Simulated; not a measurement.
The system is HgS.

```xyz
2
Lattice="0.0000 2.9259 2.9259 2.9259 0.0000 2.9259 2.9259 2.9259 0.0000" Properties=species:S:1:pos:R:3 pbc="T T T"
Hg    0.0000    0.0000    0.0000
S     4.3888    4.3888    4.3888
```

Measurements of this composition are mostly on another form, of space group No. 152.

* Program: an electronic-structure code
* Task: relaxation of cell and atoms
* Functional: RPBE
* Dispersion: D4
* Potentials or basis: all-electron LAPW, scalar-relativistic
* Basis error allowed: 0.001 eV/atom
* k mesh: 8 × 8 × 8
* Occupations: fermi-dirac, width 0.05 eV
* Spin: no spin polarisation

At the start: volume 25.05 Å³/atom.

Problem. How do energy, volume and symmetry change on relaxing?

Solution. Over 4 steps the energy falls by 5.0 meV/atom and the volume is 25.89 Å³/atom (+3.4 %); space group F-43m (No. 216, to 0.05 Å).

Step by step:
```csv
step,energy change (eV),largest force (eV/Å),volume (Å³)
1,0.0000,0.0000,50.09
2,-0.0100,0.0000,51.73
3,-0.0100,0.0000,51.78
4,-0.0100,0.0000,51.78
```

Final structure:
```
Hg S
1.0
     0.00000    2.95832    2.95832
     2.95832    0.00000    2.95832
     2.95832    2.95832    0.00000
Hg S
1 1
Direct
  0.00000 0.00000 0.00000
  0.75000 0.75000 0.75000
```

Run time: the RPBE+D4 cell relaxation behind this (2 atoms in its input) needed 65 s of wall time on one thread of Intel Xeon at 2.5 GHz (Skylake/Cascade Lake), with a peak memory of 0.34 GiB. Launch command: `dft run input.yaml --threads 1 --pin off --max-ram 3072MiB --backend cpu --events-out ev --progress --plain --runs-dir out`. The host was shared, and the program was a development build.
